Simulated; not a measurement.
# Ca3P2O8, one structure, two calculations

Cell: a structure deposited in the COD, ions relaxed with PBE at fixed cell.

Space group R-3m:H (No. 166); a = 5.2487, c = 18.6735 Å, γ = 120.00°.

| site | Wyckoff | site symmetry | x | y | z |
| --- | --- | --- | --- | --- | --- |
| Ca1 | 3a | -3m | 0.0000 | 0.0000 | 0.0000 |
| Ca2 | 6c | 3m | 0.0000 | 0.0000 | 0.2033 |
| P | 6c | 3m | 0.0000 | 0.0000 | 0.4050 |
| O6 | 6c | 3m | 0.0000 | 0.0000 | 0.3229 |
| O8 | 18h | .m | 0.8387 | 0.1613 | 0.4331 |

One atom of each set is listed; the run and its k-mesh use a cell of 13 atoms with edges of 6.92, 6.92, 6.92 Å.

First run. Method: Kohn–Sham DFT, PBE, plane waves and PAW, scalar-relativistic, 420 eV cutoff, Γ-centred 5×5×5 k-points, Fermi–Dirac smearing 0.02 eV.

| site | V_zz (10²¹ V/m²) | η |
| --- | --- | --- |
| Ca1 | -4.80 | 0.00 |
| Ca2 | -3.93 | 0.00 |
| P | -0.83 | 0.00 |
| O6 | 8.35 | 0.00 |
| O8 | 7.96 | 0.29 |

Second run. The same atoms and settings, except that the functional is r2SCAN and the cutoff is 500 eV.

Problem. What does the second run give?

Solution. 

| site | V_zz | η | change of V_zz |
| --- | --- | --- | --- |
| Ca1 | -5.04 | 0.00 | -0.24 |
| Ca2 | -4.11 | 0.00 | -0.18 |
| P | -0.86 | 0.00 | -0.03 |
| O6 | 8.44 | 0.00 | +0.09 |
| O8 | 8.18 | 0.29 | +0.22 |

The largest change of V_zz is on Ca1, from -4.80 to -5.04. In per cent, |V_zz| changes by +5 on Ca, +4 on P, +1 to +3 on O (all sites that start above 0.5).

For the second run: The largest force is 0.6 eV/Å, so the atoms aren't at the calculated equilibrium and relaxing them would move these values.

Cost: of two timed runs behind this (inputs of 13 atoms), the shorter took 18 s of wall time and the longer 23 s, on one thread of Intel Xeon Platinum 8488C (Sapphire Rapids). Launch command: `dft run input.yaml --threads 1 --pin off --max-ram 2560MiB --backend cpu --events-out ev --progress --plain --runs-dir out`. The hosts were shared, and the program was a development build.
